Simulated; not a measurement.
## MgF2 with hydrogen replacing F: gradients before and after relaxing the atoms

Start: a supercell of MgF2 (space group Pnnm) built from a computed structure from the Materials Project (it need not be an observed phase), with all atoms left at the host's positions.

```yaml
crystal:
  lattice:
    - [4.64398, 4.73495, 0.00000]
    - [-4.64398, 4.73495, 0.00000]
    - [0.00000, 0.00000, 9.27699]
  atoms:
    - { symbol: Mg, position: [0.50000, 0.00000, 0.16667] }
    - { symbol: Mg, position: [0.50000, 0.00000, 0.50000] }
    - { symbol: Mg, position: [0.50000, 0.00000, 0.83333] }
    - { symbol: Mg, position: [0.00000, 0.50000, 0.16667] }
    - { symbol: Mg, position: [0.00000, 0.50000, 0.50000] }
    - { symbol: Mg, position: [0.00000, 0.50000, 0.83333] }
    - { symbol: Mg, position: [0.00000, 0.00000, 0.00000] }
    - { symbol: Mg, position: [0.00000, 0.00000, 0.33333] }
    - { symbol: Mg, position: [0.00000, 0.00000, 0.66667] }
    - { symbol: Mg, position: [0.50000, 0.50000, 0.00000] }
    - { symbol: Mg, position: [0.50000, 0.50000, 0.33333] }
    - { symbol: Mg, position: [0.50000, 0.50000, 0.66667] }
    - { symbol: H, position: [0.48282, 0.69699, 0.16667] }
    - { symbol: F, position: [0.48282, 0.69699, 0.50000] }
    - { symbol: F, position: [0.48282, 0.69699, 0.83333] }
    - { symbol: F, position: [0.98282, 0.19699, 0.16667] }
    - { symbol: F, position: [0.98282, 0.19699, 0.50000] }
    - { symbol: F, position: [0.98282, 0.19699, 0.83333] }
    - { symbol: F, position: [0.51718, 0.30301, 0.16667] }
    - { symbol: F, position: [0.51718, 0.30301, 0.50000] }
    - { symbol: F, position: [0.51718, 0.30301, 0.83333] }
    - { symbol: F, position: [0.01718, 0.80301, 0.16667] }
    - { symbol: F, position: [0.01718, 0.80301, 0.50000] }
    - { symbol: F, position: [0.01718, 0.80301, 0.83333] }
    - { symbol: F, position: [0.30301, 0.01718, 0.00000] }
    - { symbol: F, position: [0.30301, 0.01718, 0.33333] }
    - { symbol: F, position: [0.30301, 0.01718, 0.66667] }
    - { symbol: F, position: [0.80301, 0.51718, 0.00000] }
    - { symbol: F, position: [0.80301, 0.51718, 0.33333] }
    - { symbol: F, position: [0.80301, 0.51718, 0.66667] }
    - { symbol: F, position: [0.69699, 0.98282, 0.00000] }
    - { symbol: F, position: [0.69699, 0.98282, 0.33333] }
    - { symbol: F, position: [0.69699, 0.98282, 0.66667] }
    - { symbol: F, position: [0.19699, 0.48282, 0.00000] }
    - { symbol: F, position: [0.19699, 0.48282, 0.33333] }
    - { symbol: F, position: [0.19699, 0.48282, 0.66667] }
```

Atom numbers follow the list; atoms alike are taken as one site, whose name carries the number of the first.

The numbers come from a DFT calculation (PBE, plane waves and PAW, scalar-relativistic, 420 eV cutoff, Γ-centred 3×3×2 k-points, Fermi–Dirac smearing 0.01 eV).

The largest force at the start is 0.16 eV/Å. Relaxing the ions at fixed cell moves them by 0.113 Å at most (atom 25, F) and 0.080 Å rms.

| site | atom | moved (Å) | first shell before | first shell after | V_zz before (10²¹ V/m²) | η before |
| --- | --- | --- | --- | --- | --- | --- |
| Mg1 | 1 | 0.025 | 5 F at 2.02–2.03 Å, 1 H at 2.02 Å | 1 H at 2.00 Å, 5 F at 2.02–2.04 Å | -0.66 | 0.51 |
| Mg4 | 4 | 0.002 | 6 F at 2.02–2.03 Å | 6 F at 2.01–2.02 Å | 0.65 | 0.38 |
| Mg10 | 10 | 0.019 | 5 F at 2.02–2.03 Å, 1 H at 2.03 Å | 1 H at 1.99 Å, 5 F at 2.01–2.03 Å | 0.77 | 0.17 |
| H | 13 | 0.098 | 3 Mg at 2.02–2.03 Å | 3 Mg at 1.99–2.00 Å | -0.43 | 0.68 |
| F14 | 14 | 0.098 | 3 Mg at 2.02–2.03 Å | 3 Mg at 2.01–2.03 Å | -5.17 | 0.36 |
| F19 | 19 | 0.098 | 3 Mg at 2.02–2.03 Å | 3 Mg at 2.02–2.04 Å | -5.24 | 0.41 |
| F25 | 25 | 0.113 | 3 Mg at 2.02–2.03 Å | 3 Mg at 2.01–2.02 Å | -5.11 | 0.36 |
| F30 | 30 | 0.100 | 3 Mg at 2.02–2.03 Å | 3 Mg at 2.01–2.02 Å | -5.16 | 0.37 |
| F31 | 31 | 0.084 | 3 Mg at 2.02–2.03 Å | 3 Mg at 2.01–2.02 Å | -5.13 | 0.36 |
| F34 | 34 | 0.106 | 3 Mg at 2.02–2.03 Å | 3 Mg at 2.01–2.02 Å | -5.14 | 0.37 |

(1) What are V_zz and η after the relaxation?

## Answers

(1) 

```csv
site,atom,V_zz after,η after,change of V_zz
Mg1,1,-0.77,0.20,-0.11
Mg4,4,0.65,0.51,0.00
Mg10,10,0.78,0.22,+0.01
H,13,-0.47,0.59,-0.04
F14,14,-5.14,0.33,+0.03
F19,19,-5.21,0.46,+0.03
F25,25,-5.07,0.34,+0.04
F30,30,-5.11,0.35,+0.05
F31,31,-5.08,0.34,+0.05
F34,34,-5.10,0.36,+0.04
```

The largest change of V_zz is on Mg1, from -0.66 to -0.77. The whole tensor moves most on F31, by 0.23 along its most changed direction. In per cent, |V_zz| changes by 0 to +16 on Mg, -1 on F (all sites that start above 0.5). Where |V_zz| stays above 0.1, η moves most on Mg1, from 0.51 to 0.20. The table leaves out 14 of the 24 sites, with |V_zz| up to 5.18; their tensors move by 0.19 at most along any direction. The statements above cover all sites. The host's own positions weren't relaxed first, so part of the change far from the defect can be the host's relaxation.

The defect repeats with the cell of 36 atoms, so it feels its images: sites between two images don't show the values beside a lone defect, and zeros or small values of η there can come from the images' arrangement. F and Mg carry a gradient in the pure host already, so the values there aren't the defect's effect alone.
Before: The neighbours have not yet relaxed around the defect (largest force 0.16 eV/Å), so a real crystal will differ.
After: The relaxation keeps the site symmetry m of the start, so the impurity can move only within its mirror plane; a start off the site could end lower.

Of two timed runs behind this (inputs of 36 atoms), the shorter needed 99 s of wall time and the longer 5.4 min, on one thread of Arm Neoverse V2. Launch command: `dft run input.yaml --threads 1 --pin off --max-ram 3072MiB --backend cpu --events-out ev --progress --plain --runs-dir out`. The machines were shared with other jobs. The program was a development build.
